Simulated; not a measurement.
The system is BePd.

```
Pd Be
1.0
     2.81300    0.00000    0.00000
     0.00000    2.81300    0.00000
     0.00000    0.00000    2.81300
Pd Be
1 1
Direct
  0.50000 0.50000 0.50000
  0.00000 0.00000 0.00000
```

| Quantity | Value |
| --- | --- |
| Program | unnamed code |
| Task | single point |
| Functional | PBE |
| Potentials or basis | all-electron LAPW, scalar-relativistic |
| Cutoff | 254 eV (chosen from the basis error) |
| Basis error allowed | 0.001 eV/atom |
| k mesh | 9 × 9 × 9 |
| Occupations | fermi-dirac, width 0.05 eV |
| Spin | no spin polarisation |

On this cell: pressure 2.9 GPa; largest force zero by symmetry; band gap on the k mesh none (metal or under the smearing width).

The same run follows on a disturbed copy (atoms moved at random, drawn with an rms of 0.05 Å):

```
Pd Be
1.0
     2.81300    0.00000    0.00000
     0.00000    2.81300    0.00000
     0.00000    0.00000    2.81300
Pd Be
1 1
Direct
  0.50001 0.50375 0.51083
  0.01963 0.01033 0.00156
```

Q: What does the disturbed cell give?

A: The energy (extrapolated to zero smearing) moves by +4.4 meV/atom; pressure 3.1 GPa; largest force 0.274 eV/Å; band gap on the k mesh none (metal or under the smearing width).

Forces on the atoms (eV/Å):
```
Pd   0.237  0.080 -0.113
Be  -0.237 -0.080  0.113
```

Stress tensor (GPa, compression positive):
```
 3.00  0.12 -0.16
 0.12  3.24 -0.05
-0.16 -0.05  3.21
```

Timing: of two timed runs behind this (PBE single point; inputs of 2 atoms), the shorter took 6.2 s of wall time and the longer 87 s, on one thread of Arm Neoverse V2. Launch command: `dft run input.yaml --threads 1 --pin off --max-ram 3072MiB --backend cpu --events-out ev --progress --plain --runs-dir out`. The hosts were shared, and the program was a development build.
